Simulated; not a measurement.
Method: DFT PBEsol, scalar-relativistic, plane waves, PAW.

Settings: cutoff 420 eV, Γ-centred mesh 12×12×6 on the computed 4-atom cell, Gaussian smearing of 0.02 eV; no spin polarisation.

```
Al Ga N
1.0
     3.10619    0.00000    0.00000
    -1.55309    2.69004    0.00000
     0.00000    0.00000    4.72773
Al Ga N
1 1 2
Direct
  0.00000 0.00000 0.00717
  0.66667 0.33333 0.48841
  0.66667 0.33333 0.13869
  0.00000 0.00000 0.60213
```

Task: Is this geometry at equilibrium? Which atom feels the largest force?

Result: It isn't. Atom 3 (N) feels (0.00, 0.00, -8.36) eV/Å, 8.360 eV/Å in size.

Task: Give all forces and the stress.

Result:
```
atom Fx Fy Fz
 Al1  0.000  0.000  -0.613
 Ga2  0.000  0.000   6.271
  N3  0.000  0.000  -8.360
  N4  0.000  0.000   2.703
```
Stress (GPa, compression positive):
```
15.98  0.00  0.00
 0.00 15.98  0.00
 0.00  0.00 65.24
```

Time and hardware: the PBEsol single point behind this (4 atoms in its input) needed 12 s on one thread (processor not recorded). The program was a development build.
